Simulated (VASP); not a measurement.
# CeH2 (Fm-3m) in VASP: further runs

Runs on CeH2. Level: PBE. Tasks: single point.

All numbers are computed with VASP 6.6.1; they aren't measurements. Logs are shortened: lines on timing, memory, paths and dates and some standing lists are left out, and cuts for length are marked.

### 1 The crystal as given

Symmetry: Fm-3m, No. 225, cubic system. Conventional cell: a = 5.590 Å, b = 5.590 Å, c = 5.590 Å, α = 90.00°, β = 90.00°, γ = 90.00°. Ce (site symmetry m-3m) has 8 H at 2.42 Å as nearest neighbours. Around H (site symmetry -43m) lie 4 Ce at 2.42 Å.

### 2 Single point, PBE, collinear spin, ferromagnetic start

The input, INCAR:

```
SYSTEM = CeH2
ADDGRID  = .FALSE.      
ALGO     = Normal         ! electronic algorithm
EDIFF    = 1E-6           ! SCF threshold, eV
ENCUT    = 700            ! plane-wave cutoff, eV
GGA      = PE             ! functional
ISIF     = 2              ! what is computed and relaxed
ISMEAR   = 0              ! smearing method
ISPIN    = 2              ! spin polarisation
LASPH    = .TRUE.         ! aspherical terms in the spheres
LCHARG   = .FALSE.        ! write CHGCAR
LMAXMIX  = 6              ! l up to which the mixer works
LORBIT   = 11             ! projections on sites
LREAL    = .FALSE.        ! projectors in reciprocal space
LWAVE    = .FALSE.        ! write WAVECAR
MAGMOM   = 1 0 0          ! initial moments
NBANDS   = 18             ! bands
NELM     = 100            ! most SCF steps
PREC     = Accurate       ! precision mode
SIGMA    = 0.05           ! smearing width, eV
```

The input, KPOINTS:

```
k-points
0
G
  6 6 6
  0 0 0
```

The input, POSCAR:

```
CeH2
1.0
    0.0000000000      2.7950000000      2.7950000000
    2.7950000000      0.0000000000      2.7950000000
    2.7950000000      2.7950000000      0.0000000000
Ce H
1 2
Direct
    0.0000000000      0.0000000000      0.0000000000
    0.7500000000      0.7500000000      0.7500000000
    0.2500000000      0.2500000000      0.2500000000
```

Potentials or basis: VASP PAW PBE potentials, release 64 (Ce, H).

Started as:

```sh
$ cat potpaw_PBE.64/Ce/POTCAR potpaw_PBE.64/H/POTCAR > POTCAR
$ mpirun -np 1 vasp_std > vasp.out
```

OUTCAR:

```text
SYSTEM = CeH2
   EDIFF = 1E-6
   ENCUT = 700
   GGA = PE
   ISIF = 2
   ISMEAR = 0
   ISPIN = 2
   LASPH = .TRUE.
   LORBIT = 11
   LREAL = .FALSE.
   NELM = 100
   PREC = Accurate

 Found     16 irreducible k-points:

 Following reciprocal coordinates:
            Coordinates               Weight
  0.000000  0.000000  0.000000      1.000000
  0.166667  0.000000  0.000000      8.000000
  0.333333  0.000000  0.000000      8.000000
  0.500000  0.000000  0.000000      4.000000
  0.166667  0.166667  0.000000      6.000000
  0.333333  0.166667  0.000000     24.000000
   k-points           NKPTS =     16   k-points in BZ     NKDIM =     16   number of bands    NBANDS=     18
   number of dos      NEDOS =    301   number of ions     NIONS =      3
   total plane-waves  NPLWV =  46656
   dimension x,y,z NGX =    36 NGY =   36 NGZ =   36
   dimension x,y,z NGXF=    72 NGYF=   72 NGZF=   72
   ions per type =               1   2
   NGX,Y,Z   is equivalent  to a cutoff of  15.14, 15.14, 15.14 a.u.
   NGXF,Y,Z  is equivalent  to a cutoff of  30.28, 30.28, 30.28 a.u.
 SYSTEM =  CeH2
   PREC   = accura    normal or accurate (medium, high low for compatibility)
   ISTART =      0    job   : 0-new  1-cont  2-samecut
   ICHARG =      2    charge: 1-file 2-atom 10-const
   ISPIN  =      2    spin polarized calculation?
   LNONCOLLINEAR =      F non collinear calculations
   LSORBIT =      F    spin-orbit coupling
   LASPH  =      T    aspherical Exc in radial PAW
   ENCUT  =  700.0 eV  51.45 Ry    7.17 a.u.   8.53  8.53  8.53*2*pi/ulx,y,z
   NELM   =    100;   NELMIN=  2; NELMDL= -5     # of ELM steps
   EDIFF  = 0.1E-05   stopping-criterion for ELM
   LREAL  =      F    real-space projection
   EDIFFG = 0.1E-04   stopping-criterion for IOM
   NSW    =      0    number of steps for IOM
   IBRION =     -1    ionic relax: 0-MD 1-quasi-New 2-CG
   NFREE  =      0    steps in history (QN), initial steepest desc. (CG)
   ISIF   =      2    stress and relaxation
   ISYM   =      2    0-nonsym 1-usesym 2-fastsym
   POTIM  = 0.5000    time-step for ionic-motion
   TEBEG  =    0.0;   TEEND  =   0.0 temperature during run
   PSTRESS=    0.0 pullay stress
   NELECT =      14.0000    total number of electrons
   NUPDOWN=      -1.0000    fix difference up-down
   EMIN   =  10.00;   EMAX   =-10.00  energy-range for DOS
   EFERMI =   0.00;   METHOD = LEGACY
   ISMEAR =     0;   SIGMA  =   0.05  broadening in eV -4-tet -1-fermi 0-gaus
   EFERMI_NEDOS =   21; number of points for ismear=-14 and -15
   IALGO  =     38    algorithm
   IMIX   =      4    mixing-type and parameters
     AMIX     =   0.40;   BMIX     =  1.00
     AMIX_MAG =   1.60;   BMIX_MAG =  1.00
  volume/ion in A,a.u.               =      14.56        98.23
  Fermi-wavevector in a.u.,A,eV,Ry     =   1.120450  2.117343 17.080856  1.255408
  Thomas-Fermi vector in A             =   2.257096
   LORBIT       =     11    0 simple, 1 ext, 2 COOP (PROOUT), +10 PAW based schemes
   GGA     = PE    functional components
   LHFCALC =     F    Hartree Fock is set to
   AEXX    =    0.0000 exact exchange contribution
   IVDW    =     0    specifies the selected vdW correction
   LEPSILON=     F    determine dielectric tensor
   LRPA    =     F    only Hartree local field effects (RPA)
 spin polarized calculation
 Gauss-broadening in eV      SIGMA  =   0.05
  energy-cutoff  :      700.00
  volume of cell :       43.67
 maximum number of plane-waves:      1868
 NGX is ok and might be reduce to    36
   NGX = 17   NGY = 17   NGZ = 17

 number of electron      14.0000000 magnetization       1.0274167

 Free energy of the ion-electron system (eV)
  ---------------------------------------------------
  ext. energy  EPLUGINS =         0.00000000
  ---------------------------------------------------
  free energy    TOTEN  =       -14.20139527 eV

  energy without entropy =      -14.18341135  energy(sigma->0) =      -14.19240331

 E-fermi :   5.4142     XC(G=0):  -9.7142

 val. band max:        5.4074624622   @ k =   0.5000   0.1667   0.0000
 cond. band min:       5.4190644557   @ k =  -0.3333   0.1667   0.0000
 fundamental gap:      0.0116019936
 Fermi energy:         5.4141521431

 spin component 1

 k-point     1 :       0.0000    0.0000    0.0000
  band No.  band energies     occupation
      1     -29.5629      1.00000
      2     -11.9247      1.00000
      3     -11.9247      1.00000
      4     -11.9247      1.00000
      5      -1.1645      1.00000
      6       2.9020      1.00000
[... 10 lines left out ...]
     17       8.6592      0.00000
     18       8.6592      0.00000

 k-point     2 :       0.1667    0.0000    0.0000
  band No.  band energies     occupation
      1     -29.5419      1.00000
      2     -12.1535      1.00000
      3     -11.9501      1.00000
      4     -11.9501      1.00000
      5      -0.6227      1.00000
      6       2.3025      1.00000
[... 10 lines left out ...]
     17       8.4907      0.00000
     18       8.7855      0.00000

 k-point     3 :       0.3333    0.0000    0.0000
  band No.  band energies     occupation
      1     -29.4993      1.00000
      2     -12.5733      1.00000
      3     -12.0000      1.00000
      4     -12.0000      1.00000
      5       0.0970      1.00000
      6       2.1003      1.00000
[... 10 lines left out ...]
     17       9.1730      0.00000
     18      10.1297      0.00000

 k-point     4 :       0.5000    0.0000    0.0000
  band No.  band energies     occupation
      1     -29.4778      1.00000
      2     -12.7679      1.00000
      3     -12.0247      1.00000
      4     -12.0247      1.00000
      5       0.0919      1.00000
      6       2.6016      1.00000
[... 10 lines left out ...]
     17      10.0546      0.00000
     18      10.1130      0.00000

 k-point     5 :       0.1667    0.1667    0.0000
  band No.  band energies     occupation
      1     -29.5349      1.00000
      2     -12.1580      1.00000
      3     -11.9935      1.00000
      4     -11.9935      1.00000
      5      -0.4035      1.00000
      6       2.0558      1.00000
[... 10 lines left out ...]
     17       9.0104      0.00000
     18       9.1872      0.00000

 k-point     6 :       0.3333    0.1667    0.0000
  band No.  band energies     occupation
      1     -29.4995      1.00000
      2     -12.4635      1.00000
      3     -12.0654      1.00000
      4     -12.0521      1.00000
      5       0.4563      1.00000
      6       1.5818      1.00000
[... 10 lines left out ...]
     17       9.5763      0.00000
     18      11.0537      0.00000

 [... further k-points ...]

 spin component 2

 k-point     1 :       0.0000    0.0000    0.0000
  band No.  band energies     occupation
      1     -29.1328      1.00000
      2     -11.5705      1.00000
      3     -11.5705      1.00000
      4     -11.5705      1.00000
      5      -1.0391      1.00000
      6       2.9580      1.00000
[... 10 lines left out ...]
     17       8.9369      0.00000
     18       8.9369      0.00000

 k-point     2 :       0.1667    0.0000    0.0000
  band No.  band energies     occupation
      1     -29.1112      1.00000
      2     -11.8065      1.00000
      3     -11.5965      1.00000
      4     -11.5965      1.00000
      5      -0.4994      1.00000
      6       2.3530      1.00000
[... 10 lines left out ...]
     17       8.7771      0.00000
     18       8.9698      0.00000

 k-point     3 :       0.3333    0.0000    0.0000
  band No.  band energies     occupation
      1     -29.0671      1.00000
      2     -12.2383      1.00000
      3     -11.6477      1.00000
      4     -11.6477      1.00000
      5       0.1868      1.00000
      6       2.1728      1.00000
[... 10 lines left out ...]
     17       9.4437      0.00000
     18      10.4228      0.00000

 k-point     4 :       0.5000    0.0000    0.0000
  band No.  band energies     occupation
      1     -29.0449      1.00000
      2     -12.4379      1.00000
      3     -11.6730      1.00000
      4     -11.6730      1.00000
      5       0.1608      1.00000
      6       2.6848      1.00000
[... 10 lines left out ...]
     17      10.3119      0.00000
     18      10.4708      0.00000

 k-point     5 :       0.1667    0.1667    0.0000
  band No.  band energies     occupation
      1     -29.1038      1.00000
      2     -11.8121      1.00000
      3     -11.6408      1.00000
      4     -11.6408      1.00000
      5      -0.2786      1.00000
      6       2.1042      1.00000
[... 10 lines left out ...]
     17       9.2968      0.00000
     18       9.3537      0.00000

 k-point     6 :       0.3333    0.1667    0.0000
  band No.  band energies     occupation
      1     -29.0673      1.00000
      2     -12.1262      1.00000
      3     -11.7152      1.00000
      4     -11.7008      1.00000
      5       0.5632      1.00000
      6       1.6396      1.00000
[... 10 lines left out ...]
     17       9.8541      0.00000
     18      11.2331      0.00000

 [... further k-points ...]

------------------------ aborting loop because EDIFF is reached ----------------------------------------

  FORCE on cell =-STRESS in cart. coord.  units (eV):
  Direction    XX          YY          ZZ          XY          YZ          ZX
  --------------------------------------------------------------------------------------
  -------------------------------------------------------------------------------------
  Total       -0.9682109     -0.9682109     -0.9682109      0.0000000      0.0000000      0.0000000
  in kB      -35.5226317    -35.5226317    -35.5226317      0.0000000      0.0000000      0.0000000
  external PRESSURE =     -35.5226317 kB  Pullay stress =       0.0000000 kB

 VOLUME and BASIS-vectors are now :
 -----------------------------------------------------------------------------
  energy-cutoff  :      700.00
  volume of cell :       43.67
      direct lattice vectors                 reciprocal lattice vectors
     0.000000000  2.795000000  2.795000000    -0.178890877  0.178890877  0.178890877
     2.795000000  0.000000000  2.795000000     0.178890877 -0.178890877  0.178890877
     2.795000000  2.795000000  0.000000000     0.178890877  0.178890877 -0.178890877

 POSITION                                       TOTAL-FORCE (eV/Angst)
 -----------------------------------------------------------------------------------
      0.00000      0.00000      0.00000         0.000000     -0.000000      0.000000
      4.19250      4.19250      4.19250        -0.000000     -0.000000     -0.000000
      1.39750      1.39750      1.39750         0.000000      0.000000      0.000000
 -----------------------------------------------------------------------------------
    total drift:                               -0.000000      0.000000      0.000000

  FREE ENERGIE OF THE ION-ELECTRON SYSTEM (eV)
  ---------------------------------------------------
  free  energy   TOTEN  =       -14.2013952669 eV

  energy  without entropy=      -14.1834113488  energy(sigma->0) =      -14.19240331

 total charge

# of ion       s       p       d       f       tot
--------------------------------------------------
    1        2.042   5.729   0.709   1.046   9.525
    2        0.539   0.005   0.000   0.000   0.544
    3        0.539   0.005   0.000   0.000   0.544
--------------------------------------------------
tot          3.119   5.738   0.709   1.046  10.613

 magnetization (x)

# of ion       s       p       d       f       tot
--------------------------------------------------
    1       -0.001  -0.000   0.045   0.837   0.881
    2       -0.006   0.001   0.000   0.000  -0.005
    3       -0.006   0.001   0.000   0.000  -0.005
--------------------------------------------------
tot         -0.012   0.001   0.045   0.837   0.871
```

Wall time 25 s (1 thread of Intel Xeon 6975P-C (Granite Rapids), shared host); peak memory 0.26 GiB.

The run converged, but some of its settings lie outside the range that counts as converged, so its numbers aren't taken as properties of the crystal.

What came out:

```
Free energy                                           : -14.2014 eV
Pressure                                              : -3.6 GPa
Band gap on the k mesh                                : none (metal or under the smearing width)
Net moment                                            : 1.03 μB per cell
Site moments                                          : Ce +0.88; H -0.01 μB
Valence electrons inside the program's atomic spheres : Ce 9.53; H 0.54
```

Caveat: the magnetic or orbital state may not be the lowest; spin-orbit coupling is left out, which moves the levels of the heavy elements; without U or exact exchange the f levels are misplaced, which can close gaps and shift moments and volumes.

### 3 Single point, PBE, collinear spin, ferromagnetic start

INCAR, as its differences from that of step 2:

```diff
@@ -4,3 +4,3 @@
 EDIFF    = 1E-6           ! SCF threshold, eV
-ENCUT    = 700            ! plane-wave cutoff, eV
+ENCUT    = 550            ! plane-wave cutoff, eV
 GGA      = PE             ! functional
```

The input, KPOINTS:

```
k-points
0
G
  7 7 7
  0 0 0
```

POSCAR is that of step 2.

Potentials or basis: VASP PAW PBE potentials, release 64 (Ce, H).

Started as:

```sh
$ cat potpaw_PBE.64/Ce/POTCAR potpaw_PBE.64/H/POTCAR > POTCAR
$ mpirun -np 1 vasp_std > vasp.out
```

Run time: 22 s. Hardware: 1 thread of Intel Xeon 6975P-C (Granite Rapids), shared host; peak memory 0.2 GiB.

These settings aren't checked as converged: the numbers below hold their error.

Results:

- Free energy: -14.1969 eV
- Pressure: -3.9 GPa
- Band gap on the k mesh: none (metal or under the smearing width)
- Net moment: 0.91 μB per cell
- Site moments: Ce +0.80; H -0.01 μB
- Valence electrons inside the program's atomic spheres: Ce 9.52; H 0.54

Caveat: the magnetic or orbital state may not be the lowest; spin-orbit coupling is left out, which moves the levels of the heavy elements; without U or exact exchange the f levels are misplaced, which can close gaps and shift moments and volumes.

### 4 Single point, PBE, collinear spin, ferromagnetic start

The input, INCAR:

```
ADDGRID = False
ALGO = Normal
EDIFF = 1E-8
ENCUT = 900
GGA = PE
ISIF = 2
ISMEAR = 1
ISPIN = 2
LASPH = True
LCHARG = False
LMAXMIX = 6
LORBIT = 11
LREAL = False
LWAVE = False
MAGMOM = 1 0 0
NBANDS = 18
NELM = 100
PREC = Accurate
SIGMA = 0.1
```

The input, KPOINTS:

```
k-points
0
Gamma
  15 15 15
```

POSCAR is that of step 3.

Started as:

```sh
$ cat potpaw_PBE.64/Ce/POTCAR potpaw_PBE.64/H/POTCAR > POTCAR
$ mpirun -np 1 vasp_std > vasp.out
```

Wall time 11 min (1 thread of Intel Xeon Platinum 8259CL at 2.50GHz (Skylake/Cascade Lake), shared host); peak memory 0.57 GiB.

Results (log left out):

```
Free energy                                           : -14.1860 eV
Pressure                                              : -3.7 GPa
Band gap on the k mesh                                : none (metal or under the smearing width)
Net moment                                            : 0.97 μB per cell
Site moments                                          : Ce +0.84; H -0.01 μB
Valence electrons inside the program's atomic spheres : Ce 9.52; H 0.54
```

Levels at points of the mesh, in eV from the Fermi level:
Spin up:
| k point | band 4 | band 5 | band 6 | band 7 | band 8 | band 9 | band 10 | band 11 |
| --- | --- | --- | --- | --- | --- | --- | --- | --- |
| (0.00, 0.00, 0.00) | -17.32 | -6.55 | -2.50 | 0.12 | 0.12 | 0.12 | 0.29 | 0.29 |
Spin down:
```tsv
k point	band 4	band 5	band 6	band 7	band 8	band 9
(0.00, 0.00, 0.00)	-16.99	-6.44	-2.44	0.61	0.61	0.61
```

Caveat: the magnetic or orbital state may not be the lowest; spin-orbit coupling is left out, which moves the levels of the heavy elements; without U or exact exchange the f levels are misplaced, which can close gaps and shift moments and volumes. The state reached can hang on the start; a lower one may exist.

### 5 Single point, PBE, collinear spin, ferromagnetic start

INCAR, as its differences from that of step 4:

```diff
@@ -2,4 +2,4 @@
 ALGO = Normal
-EDIFF = 1E-8
-ENCUT = 900
+EDIFF = 1E-6
+ENCUT = 250
 GGA = PE
```

The input, KPOINTS:

```
k-points
0
Gamma
  4 4 4
```

POSCAR is that of step 4.

Started as:

```sh
$ cat potpaw_PBE.64/Ce/POTCAR potpaw_PBE.64/H/POTCAR > POTCAR
$ mpirun -np 1 vasp_std > vasp.out
```

Wall time 17 s (1 thread of Intel Xeon Platinum 8259CL at 2.50GHz (Skylake/Cascade Lake), shared host); peak memory 0.14 GiB.

The run converged, but a check on its numbers failed (symmetry, net force, bounds or a known fault of this set-up), so they aren't taken as properties of the crystal.

Caveat: the k mesh is coarse (spacing up to 0.49 Å⁻¹), so the values aren't converged; the cutoff lies under the usual one of these potentials, so the numbers hold a large basis-set error; the magnetic or orbital state may not be the lowest; spin-orbit coupling is left out, which moves the levels of the heavy elements; without U or exact exchange the f levels are misplaced, which can close gaps and shift moments and volumes.

### 6 The reference run

An earlier run on the cell as given: functional PBE; potentials or basis VASP PAW PBE potentials, release 64 (Ce, H); cutoff 520 eV; k mesh 8 × 8 × 8; occupations fermi-dirac, width 0.05 eV; collinear spin, ferromagnetic start; starting moments [1.0, 0.0, 0.0] μB.

- Pressure: -3.6 GPa
- Band gap on the k mesh: none (metal or under the smearing width)
- Net moment: 0.97 μB per cell
- Site moments: Ce +0.85; H -0.01 μB
- Valence electrons inside the program's atomic spheres: Ce 9.53; H 0.54
